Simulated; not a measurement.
**Notes on ZrGe₂**

```yaml
crystal:
  lattice:
    - [3.75854, 0.00000, 0.00000]
    - [1.87927, -7.42673, 0.00000]
    - [0.00000, 0.00000, -3.73008]
  atoms:
    - { symbol: Ge, position: [0.75000, 0.50000, 0.75000] }
    - { symbol: Ge, position: [0.25000, 0.50000, 0.25000] }
    - { symbol: Zr, position: [0.10600, 0.78800, 0.75000] }
    - { symbol: Zr, position: [0.89400, 0.21200, 0.25000] }
    - { symbol: Ge, position: [0.44100, 0.11800, 0.75000] }
    - { symbol: Ge, position: [0.55900, 0.88200, 0.25000] }
```

Level: r2SCAN, spin-orbit coupling; 500 eV; 5×5×5 Γ-centred mesh; gaussian occupations (width 0.0635 eV); the program, fixed geometry.

The state carries no moments; the state need not be the lowest.

What is the formation energy?

-0.62 eV an atom against the elements' usual phases (free molecules for gases, crystals otherwise, with no correction for O₂ or N₂), so it is bound against them; other compounds may still compete. Relaxing would lower it.

Where is the largest force?

The largest is on Zr3 (and as large on other atoms): 0.28 eV/Å, components (0.00, -0.28, 0.00). It makes 75° with the line to a nearest neighbour, Ge6 at 2.74 Å.

Which element gives electrons and which takes them?

Bader charges in e: Zr +1.44, Ge -0.89 to -0.56. In the mean Zr gives up most and Ge takes most.

What happens at the Fermi level?

It is a metal, with about 1.7 states/eV a cell as the mean within 0.25 eV of the Fermi level, mostly Zr d (54 %) and Ge p (34 %).

Is the cell too large or too small?

The pressure is 6.6 GPa (compression positive), so with the atoms held at these fractions the cell would first expand. The principal stresses 5.7, 6.6, 7.4 GPa differ, so its shape would change too.

Origin: a database entry at a rescaled volume. Caveats: the k mesh is coarse if the cell is a metal.

Timing: the run behind this (6 atoms in its input) took 1.8 min of wall time on 2 threads (processor not recorded). The program was a development build.
